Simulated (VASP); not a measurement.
Runs of VASP 6.6.1 on SrHg. Symmetry: Pm-3m, No. 221, cubic system. The conventional cell has a = 3.955 Å, b = 3.955 Å, c = 3.955 Å, α = 90.00°, β = 90.00°, γ = 90.00°. Around Hg (site symmetry m-3m) lie 8 Sr at 3.43 Å. Around Sr (site symmetry m-3m) lie 8 Hg at 3.43 Å. 

| task | level | potentials or basis | spin | cell | k mesh | cutoff (eV) | smearing | monkhorst-Pack mesh | atoms held fixed (from 0) | other keys | gap on the mesh (eV) | pressure (GPa) |
| --- | --- | --- | --- | --- | --- | --- | --- | --- | --- | --- | --- | --- |
| electrostatic potential | PBEsol+D3 | VASP PAW PBE potentials, release 64 (Hg, Sr_sv) | SOC, no magnetisation | volume scaled by 1.04 | 5 × 5 × 5 | 520 | fermi-dirac 0.1 eV | yes | - | shifted = yes; ISMEAR = -1; SIGMA = 0.1 | - | -3.7 |
| single point | PBEsol | VASP PAW PBE potentials, release 64 (Hg_sv_GW, Sr_sv_GW) | off | as given | 7 × 7 × 7 | 550 | gaussian 0.02 eV | - | - | - | none | -0.7 |
| density of states | r2SCAN+rVV10 | VASP PAW PBE potentials, release 64 (Hg, Sr_sv) | off | volume scaled by 0.88 | 7 × 7 × 7 | 500 | gaussian 0.01 eV | - | - | - | none | 6.1 |
| relaxation of the atoms | RPBE | VASP PAW PBE potentials, release 64 (Hg, Sr_sv) | off | atoms relaxed from: atoms moved at random, drawn with an rms of 0.15 Å | 7 × 7 × 7 | 520 | methfessel-paxton 0.2 eV | - | [0] | - | none | 3.5 |
| density of states | revPBE+D3(BJ) | VASP PAW PBE potentials, release 64 (Hg_sv_GW, Sr_sv_GW) | SOC, no magnetisation | as given | 5 × 5 × 5 | 550 | gaussian 0.01 eV | yes | - | shifted = yes; BMIX = 3 | - | (a) |

Problem. Estimate the missing entries.

Solution. (a) -1.6.

Caveats: the PAW data sets were made with another functional, which shifts forces and pressure a little; pairwise dispersion overbinds metals, which lowers pressure and volume (some runs).

A k mesh can miss the band edges, and rows without SOC leave out spin-orbit coupling on Hg, Sr.

A gap of «none» marks a metal or a gap under the smearing width.

The runs don't all hold the same shells in valence.

Runs at the PBE level aren't shown here.

Time and hardware: 5 timed runs behind this (inputs of 2 atoms) took 16 s to 3.7 min of wall time each (median 81 s), on one MPI rank of Intel Xeon 6975P-C (Granite Rapids). Among them: PBEsol single point, 16 s; RPBE relaxation, 3.4 min. The times give a sense of scale, and aren't a controlled comparison. The hosts were shared, so the times are rough.
